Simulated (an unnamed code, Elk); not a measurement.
Files that Elk wrote for La, in atomic units. The calculation used DFT, PBE, all-electron APW+lo, Dirac cores, scalar-relativistic bands (Elk 11.2.3 with local patches).

```xyz
2
Lattice="3.7500 0.0000 0.0000 -1.8750 3.2476 0.0000 0.0000 0.0000 6.0700" Properties=species:S:1:pos:R:3 pbc="T T T"
La    0.0000    2.1651    1.5175
La    1.8750    1.0825    4.5525
```

The cell is COD entry 9008503, as deposited and not checked against the literature; nothing was relaxed. It differs from other determinations.

Sampling and basis: a Γ-centred 9×9×5 k mesh, Fermi–Dirac smearing of 0.0272 eV, R·Kmax = 8 on the mean sphere radius, lmax = 10, no spin polarisation; local orbitals for empty d or f shells were added to the species files; the unnamed code's LAPW agrees with Elk's plain run of this crystal in finding no gap (where the two part, Elk's levels and gaps are left out).

EVALCORE.OUT

```
Species :    1 (La), atom :    1
 n =  1, l =  0, k =  1 :   -1422.393795    
 n =  2, l =  0, k =  1 :   -225.8810395    
 n =  2, l =  1, k =  1 :   -212.9886476    
 n =  2, l =  1, k =  2 :   -197.8057706    
 n =  3, l =  0, k =  1 :   -47.88347042    
 n =  3, l =  1, k =  1 :   -42.45050619    
 n =  3, l =  1, k =  2 :   -39.49125631    
 n =  3, l =  2, k =  2 :   -29.98006457    
 n =  3, l =  2, k =  3 :   -29.34699055    
 n =  4, l =  0, k =  1 :   -9.235152204    
 n =  4, l =  1, k =  1 :   -7.236557886    
 n =  4, l =  1, k =  2 :   -6.607460503    
 n =  4, l =  2, k =  2 :   -3.332499935    
 n =  4, l =  2, k =  3 :   -3.223341880    
Species :    1 (La), atom :    2
 n =  1, l =  0, k =  1 :   -1422.393795    
 n =  2, l =  0, k =  1 :   -225.8810395    
 n =  2, l =  1, k =  1 :   -212.9886476    
 n =  2, l =  1, k =  2 :   -197.8057706    
 n =  3, l =  0, k =  1 :   -47.88347042    
 n =  3, l =  1, k =  1 :   -42.45050619    
 n =  3, l =  1, k =  2 :   -39.49125631    
 n =  3, l =  2, k =  2 :   -29.98006457    
 n =  3, l =  2, k =  3 :   -29.34699055    
 n =  4, l =  0, k =  1 :   -9.235152204    
 n =  4, l =  1, k =  1 :   -7.236557886    
 n =  4, l =  1, k =  2 :   -6.607460503    
 n =  4, l =  2, k =  2 :   -3.332499935    
 n =  4, l =  2, k =  3 :   -3.223341880
```

LINENGY.OUT

```
Species : 1 (La), atom : 1
 APW functions :
  l = 0, energy derivative = 0 :   0.1500000000    
  l = 1, energy derivative = 0 :   0.1500000000    
  l = 2, energy derivative = 0 :   0.1500000000    
  l = 3, energy derivative = 0 :   0.1500000000    
  l = 4, energy derivative = 0 :   0.1500000000    
  l = 5, energy derivative = 0 :   0.1500000000    
  l = 6, energy derivative = 0 :   0.1500000000    
  l = 7, energy derivative = 0 :   0.1500000000    
  l = 8, energy derivative = 0 :   0.1500000000    
  l = 9, energy derivative = 0 :   0.1500000000    
  l = 10, energy derivative = 0 :   0.1500000000    
 local-orbital functions :
  l.o. = 1, l = 0, energy derivative = 0 :   0.1500000000    
  l.o. = 1, l = 0, energy derivative = 1 :   0.1500000000    
  l.o. = 2, l = 1, energy derivative = 0 :   0.1500000000    
  l.o. = 2, l = 1, energy derivative = 1 :   0.1500000000    
  l.o. = 3, l = 2, energy derivative = 0 :   0.1500000000    
  l.o. = 3, l = 2, energy derivative = 1 :   0.1500000000    
  l.o. = 4, l = 0, energy derivative = 0 :   0.1500000000    
  l.o. = 4, l = 0, energy derivative = 0 :  -0.8901152907    
  l.o. = 5, l = 1, energy derivative = 0 :   0.1500000000    
  l.o. = 5, l = 1, energy derivative = 0 :  -0.2588466626    
  l.o. = 6, l = 3, energy derivative = 0 :   0.5000000000    
  l.o. = 6, l = 3, energy derivative = 1 :   0.5000000000    
  l.o. = 7, l = 3, energy derivative = 0 :   0.5000000000    
  l.o. = 7, l = 3, energy derivative = 1 :   0.5000000000    
  l.o. = 7, l = 3, energy derivative = 2 :   0.5000000000    
Species : 1 (La), atom : 2
 APW functions :
  l = 0, energy derivative = 0 :   0.1500000000    
  l = 1, energy derivative = 0 :   0.1500000000    
  l = 2, energy derivative = 0 :   0.1500000000    
  l = 3, energy derivative = 0 :   0.1500000000    
  l = 4, energy derivative = 0 :   0.1500000000    
  l = 5, energy derivative = 0 :   0.1500000000    
  l = 6, energy derivative = 0 :   0.1500000000    
  l = 7, energy derivative = 0 :   0.1500000000    
  l = 8, energy derivative = 0 :   0.1500000000    
  l = 9, energy derivative = 0 :   0.1500000000    
  l = 10, energy derivative = 0 :   0.1500000000    
 local-orbital functions :
  l.o. = 1, l = 0, energy derivative = 0 :   0.1500000000    
  l.o. = 1, l = 0, energy derivative = 1 :   0.1500000000    
  l.o. = 2, l = 1, energy derivative = 0 :   0.1500000000    
  l.o. = 2, l = 1, energy derivative = 1 :   0.1500000000    
  l.o. = 3, l = 2, energy derivative = 0 :   0.1500000000    
  l.o. = 3, l = 2, energy derivative = 1 :   0.1500000000    
  l.o. = 4, l = 0, energy derivative = 0 :   0.1500000000    
  l.o. = 4, l = 0, energy derivative = 0 :  -0.8901152907    
  l.o. = 5, l = 1, energy derivative = 0 :   0.1500000000    
  l.o. = 5, l = 1, energy derivative = 0 :  -0.2588466626    
  l.o. = 6, l = 3, energy derivative = 0 :   0.5000000000    
  l.o. = 6, l = 3, energy derivative = 1 :   0.5000000000    
  l.o. = 7, l = 3, energy derivative = 0 :   0.5000000000    
  l.o. = 7, l = 3, energy derivative = 1 :   0.5000000000    
  l.o. = 7, l = 3, energy derivative = 2 :   0.5000000000
```

(1) The reference level, the Fermi level, lies at 0.30446 Ha. How far below it, in eV, is the 3s level of the first atom?

## Answers

(1) 1311.3 eV.

Wall-clock with 2 atoms in the input: unnamed code, 48 s on one thread of Arm Neoverse V1. Time covers all that its run computed. The hosts were shared, and the unnamed code was a development build.
